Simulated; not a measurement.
**Hf3N2: sliding across a plane**

Aim: for Hf3N2, slide the crystal rigidly across a (0 0 1) plane.

Method: DFT PBEsol, scalar-relativistic, plane waves, PAW.

2 further runs of the same task are left out: 2 set aside as unsound or not needed. Runs told in other sessions of the task aren't counted.

**1. The structure to begin with**

The structure is trigonal, space group R-3m (No. 166). Conventional cell: a = 3.193 Å, b = 3.193 Å, c = 23.125 Å, α = 90.00°, β = 90.00°, γ = 120.00°. Around Hf (site symmetry 3m) lie 3 N at 2.26 Å. Hf (site symmetry -3m) has 6 N at 2.25 Å in its first shell of neighbours. N (site symmetry 3m) is surrounded by 6 Hf at 2.25 to 2.26 Å.

Coordinates:

```
Hf N
1.0
    -3.19335    0.00000    0.00000
    -1.59667   -2.76552    0.00000
     0.00000    0.00000   23.12457
Hf N
9 6
Direct
  0.66667 0.66667 0.11231
  0.00000 0.00000 0.77898
  0.33333 0.33333 0.44564
  0.66667 0.66667 0.55436
  0.00000 0.00000 0.22102
  0.33333 0.33333 0.88769
  0.66667 0.66667 0.33333
  0.00000 0.00000 0.00000
  0.33333 0.33333 0.66667
  0.66667 0.66667 0.94446
  0.00000 0.00000 0.61113
  0.33333 0.33333 0.27780
  0.66667 0.66667 0.72220
  0.00000 0.00000 0.38887
  0.33333 0.33333 0.05554
```

It goes back to an entry of the Materials Project, which need not be the stable form.

It is built from the cell relaxed beforehand with the same method (13.61 Å³/atom).

**2. The reference cell**

The cell is repeated 3 times, 15 atoms in all. Reference values: F = -142676.6727 eV; pressure -0.03 GPa; largest force 0.007 eV/Å; gap on the mesh none (metal). It was computed beforehand with the settings of the runs below.

**3. The scan: sliding across a plane**

The cut lies on the cell's a–b face, a (0 0 1) plane of area 8.83 Å², between layers 1.28 Å apart (N below, Hf above); the cell is 23.1 Å thick. The cut runs through bonds; the cell's widest gap between layers lies elsewhere, and sliding there would cost far less. Vector c is tilted by f times 1·a + 0·b (length 3.193 Å) with the atoms' Cartesian places fixed: one unrelaxed fault per cell.

**4. Point f = 0.200**

Contents of input.yaml:

```yaml
crystal:
  lattice:
    - [-3.1933492947, 0.0, 0.0]
    - [-1.5966746473, -2.7655216124, 0.0]
    - [-0.6386698589, 0.0, 23.1245655991]
  atoms:
    - { symbol: Hf, position: [0.5053149728, 0.6666666667, 0.8067584696] }
    - { symbol: Hf, position: [0.9053149728, 0.0, 0.4734251362] }
    - { symbol: Hf, position: [0.3053149728, 0.3333333333, 0.1400918029] }
    - { symbol: Hf, position: [0.6169050272, 0.6666666667, 0.2488081971] }
    - { symbol: Hf, position: [0.8169050272, 0.0, 0.9154748638] }
    - { symbol: Hf, position: [0.2169050272, 0.3333333333, 0.5821415304] }
    - { symbol: Hf, position: [0.66111, 0.6666666667, 0.0277833333] }
    - { symbol: Hf, position: [0.86111, 0.0, 0.69445] }
    - { symbol: Hf, position: [0.26111, 0.3333333333, 0.3611166667] }
    - { symbol: "N", position: [0.5388838945, 0.6666666667, 0.6389138608] }
    - { symbol: "N", position: [0.9388838945, 0.0, 0.3055805274] }
    - { symbol: "N", position: [0.1388838945, 0.3333333333, 0.9722471941] }
    - { symbol: "N", position: [0.5833361055, 0.6666666667, 0.4166528059] }
    - { symbol: "N", position: [0.9833361055, 0.0, 0.0833194726] }
    - { symbol: "N", position: [0.1833361055, 0.3333333333, 0.7499861392] }
basis:
  ecutwfc: 420
kpoints:
  mp_grid: { grid: [17, 17, 2] }
hamiltonian:
  xc: pbesol
scf:
  occupations: { method: gaussian, width: 0.15 }
output:
  forces: true
  stress: true
  eigenvalues: true
  write_density: true
  write_potential: true
  elf: true
  volumetric_format: npy
```

Command:

```console
dft run input.yaml --threads 2 --pin off --max-ram 5120MiB --backend cpu --events-out ev --progress --plain --runs-dir out
```

Output, cut to the lines that bear on the results:

```text
Warning: RAYON_NUM_THREADS=2 ignored (pool sized by the plan → 2); use --threads N
[...]
Pseudopotentials: kind: paw
Pseudopotential: Hf, paw, valence charge 26, recommended cutoff 420 eV (normal), Hf.paw
Pseudopotential: N, paw, valence charge 5, recommended cutoff 420 eV (normal), N.paw
Functional definition: PBEsol
[...]
Crystal: 15 atoms, lattice volume = 204.219 Å³
Basis set: ecut = 420 eV, 4031 PW (Γ), exchange–correlation on 48×48×320 points (8 copies of the dense FFT grid, shifted against one another)
Bands: 159, of which v1, the nominal top of the filled ones, is band 132 counted from 1 (131 counted from 0)
Symmetry: 1 space group operations
Space group: P1 (ITA 1), of the structure as read, at distance tolerance 5.9e-5 Å
k-points: 290 of 578 (time reversal used)
[...]
SCF iter   1: F=—  HF=-142675.291107 eV  |F-HF|=—  |Δ(HF+E_count)|=         —  Δρ=1.11e-2  dr2=1.58e0  ethr=1.77e-3  ⟨swp⟩=4.5  Hψ=135411  notcnv=0  defer=555
[...]
the mixing steps aren't corrected for partly filled atomic shells, since the memory limit or a GPU had no room for it. The iterations and, of several solutions, the one reached can differ
[...]
SCF iter  12: F=-142675.156929 eV  HF=-142675.156929 eV  |F-HF|=7.76e-8  |Δ(HF+E_count)|=   3.78e-8  Δρ=2.79e-6  dr2=5.93e-8  ethr=3.79e-11  ⟨swp⟩=16.4  Hψ=421862  notcnv=0
[...]
SCF converged after 12 iterations
Free energy (F): -142675.156929 eV
[...]
E sigma→0 (E₀):  -142675.128850 eV
Entropy (-TS):   -0.056158 eV (-3.744 meV/atom)
Fermi energy:    22.014417 eV
[...]
--- Forces (eV/Å), atoms counted from 1 ---
  atom   1  Hf    -0.00912379     0.01131762     0.01286460
  atom   2  Hf     0.00100635     0.00271515    -0.02914804
  atom   3  Hf     0.14215240    -0.11986503     0.08372833
  atom   4  Hf     0.00645653     0.03468428     0.00357969
  atom   5  Hf    -0.25258654    -0.11998416    -0.98611900
  atom   6  Hf     0.01196980    -0.00473593     0.04928038
  atom   7  Hf     3.80403948    -2.50170632     4.60776804
  atom   8  Hf    -0.00004885     0.00317215    -0.02039988
[...]
--- Stress (GPa, compression-positive) ---
        2.898107      -1.734536       6.067740
       -1.734536       1.943229      -2.522677
        6.067739      -2.522677       5.519986
  P = ⅓ Tr σ = 3.4538 GPa (34.538 kbar)
--- Band table (eV; the first three rows and the last of 290) ---
[...]
```

Run time: 4.5 min. Hardware: 2 threads of AMD EPYC 9R45 (Zen 5), shared host; peak memory 4.5 GiB.

Density in a lattice plane of the grid's cell (edges 3.19 and 23.13 Å, at 0.000 of the third edge), which holds Hf and N.

Ten even steps from '0' (0.14 e/Å³) to '9' (30.25 e/Å³):
```
000000
100026
000000
000000
000000
400029
000000
000000
000000
100001
200002
000000
000000
100000
000000
000000
000000
000000
000000
000000
```
Columns run along the first of these edges and rows up along the second, over one cell in 6 and 20 even steps from the bottom left corner. Atoms in the plane (fractional): Hf at (0.91, 0.47), Hf at (0.82, 0.92), Hf at (0.86, 0.69), N at (0.94, 0.31), N at (0.98, 0.08).

ELF in the same plane.

Ten even steps from ' ' (0.09) to '@' (0.84):
```
..::++..--**
%%  --..%%@@
++::..::++**
::  ::  ::**
  ++##**..  
@@::    %%@@
  ::##++  ..
::  ..    ==
%%::    ==@@
%%..--::::%%
@@::::..::@@
..::----::..
**....::  ++
::@@::  %%**
::  ::--  ..
##++::::==**
::  ..--  ..
**@@::  ==@@
@@++  ..  ##
..::..    ..
```
Columns run along the first of these edges and rows up along the second, over one cell in 6 and 20 even steps from the bottom left corner. Atoms in the plane (fractional): Hf at (0.91, 0.47), Hf at (0.82, 0.92), Hf at (0.86, 0.69), N at (0.94, 0.31), N at (0.98, 0.08).

Both are smooth fields of the valence electrons: close to the nuclei they are not physical.

Maxima of ELF outside the ion cores: 0.84 in the shell around N, 0.6 Å from N; 0.83 between the atoms, 1.9 Å from Hf; 0.83 beside N, off the lines to its neighbours, 0.6 Å from N.

**5. At f = 0.400**

Contents of input.yaml:

```yaml
crystal:
  lattice:
    - [-3.1933492947, 0.0, 0.0]
    - [-1.5966746473, -2.7655216124, 0.0]
    - [-1.2773397179, 0.0, 23.1245655991]
  atoms:
    - { symbol: Hf, position: [0.3439632788, 0.6666666667, 0.8067584696] }
    - { symbol: Hf, position: [0.8106299455, 0.0, 0.4734251362] }
    - { symbol: Hf, position: [0.2772966122, 0.3333333333, 0.1400918029] }
    - { symbol: Hf, position: [0.5671433878, 0.6666666667, 0.2488081971] }
    - { symbol: Hf, position: [0.6338100545, 0.0, 0.9154748638] }
    - { symbol: Hf, position: [0.1004767212, 0.3333333333, 0.5821415304] }
    - { symbol: Hf, position: [0.6555533333, 0.6666666667, 0.0277833333] }
    - { symbol: Hf, position: [0.72222, 0.0, 0.69445] }
    - { symbol: Hf, position: [0.1888866667, 0.3333333333, 0.3611166667] }
    - { symbol: "N", position: [0.4111011224, 0.6666666667, 0.6389138608] }
    - { symbol: "N", position: [0.877767789, 0.0, 0.3055805274] }
    - { symbol: "N", position: [-0.0555655443, 0.3333333333, 0.9722471941] }
    - { symbol: "N", position: [0.5000055443, 0.6666666667, 0.4166528059] }
    - { symbol: "N", position: [0.966672211, 0.0, 0.0833194726] }
    - { symbol: "N", position: [0.0333388776, 0.3333333333, 0.7499861392] }
basis:
  ecutwfc: 420
kpoints:
  mp_grid: { grid: [17, 17, 2] }
hamiltonian:
  xc: pbesol
scf:
  occupations: { method: gaussian, width: 0.15 }
output:
  forces: true
  stress: true
  eigenvalues: true
```

Command:

```console
dft run input.yaml --threads 2 --pin off --max-ram 5120MiB --backend cpu --events-out ev --progress --plain --runs-dir out
```

Output, cut to the lines that bear on the results:

```text
Warning: RAYON_NUM_THREADS=2 ignored (pool sized by the plan → 2); use --threads N
[...]
[... 4 set-up lines as earlier in the session ...]
[...]
Crystal: 15 atoms, lattice volume = 204.219 Å³
Basis set: ecut = 420 eV, 4031 PW (Γ), exchange–correlation on 48×48×320 points (8 copies of the dense FFT grid, shifted against one another)
Bands: 159, of which v1, the nominal top of the filled ones, is band 132 counted from 1 (131 counted from 0)
[... 2 set-up lines as earlier in the session ...]
k-points: 290 of 578 (time reversal used)
[...]
SCF converged after 14 iterations
Free energy (F): -142671.840166 eV
[...]
E sigma→0 (E₀):  -142671.811048 eV
Entropy (-TS):   -0.058234 eV (-3.882 meV/atom)
Fermi energy:    21.956144 eV
[...]
--- Forces (eV/Å), atoms counted from 1 ---
  atom   1  Hf    -0.01986664     0.04519133     0.12486584
  atom   2  Hf    -0.00116160    -0.01624767    -0.02304568
  atom   3  Hf     0.09292699     0.07830635    -0.19452635
  atom   4  Hf    -0.00099805     0.01057274     0.05070017
  atom   5  Hf    -0.39852049    -0.86222051    -2.11873824
  atom   6  Hf     0.00360160     0.02838690     0.06112312
  atom   7  Hf     3.41232350    -9.37967566    16.39006748
  atom   8  Hf    -0.00489051    -0.00910850    -0.04899115
[...]
--- Stress (GPa, compression-positive) ---
        2.832771      -1.998383       5.260026
       -1.998383       7.941201      -9.698228
        5.260026      -9.698228      18.995251
  P = ⅓ Tr σ = 9.9231 GPa (99.231 kbar)
--- Band table (eV; the first three rows and the last of 290) ---
[...]
```

Run time: 3.5 min. Hardware: 2 threads of AMD EPYC 9R45 (Zen 5), shared host; peak memory 4.6 GiB.

**6. The scan collected**

| point | energy above the reference (meV/cell) | pressure (GPa) | largest force (eV/Å) |
| --- | --- | --- | --- |
| f = 0.200 | 1515.8 | 3.5 | 6.48 |
| f = 0.400 | 4832.6 | 9.9 | 19.19 |

**7. Results**

| quantity | value |
| --- | --- |
| points finished | 2 |
| costliest of them | 4832.6 meV/cell at f = 0.400 |

What this shows: No fit is made from so few points. The runs treat Hf without spin-orbit coupling. Where forces pass 15 eV/Å atoms stand far too close, the PAW spheres overlap strongly and those numbers are rough.
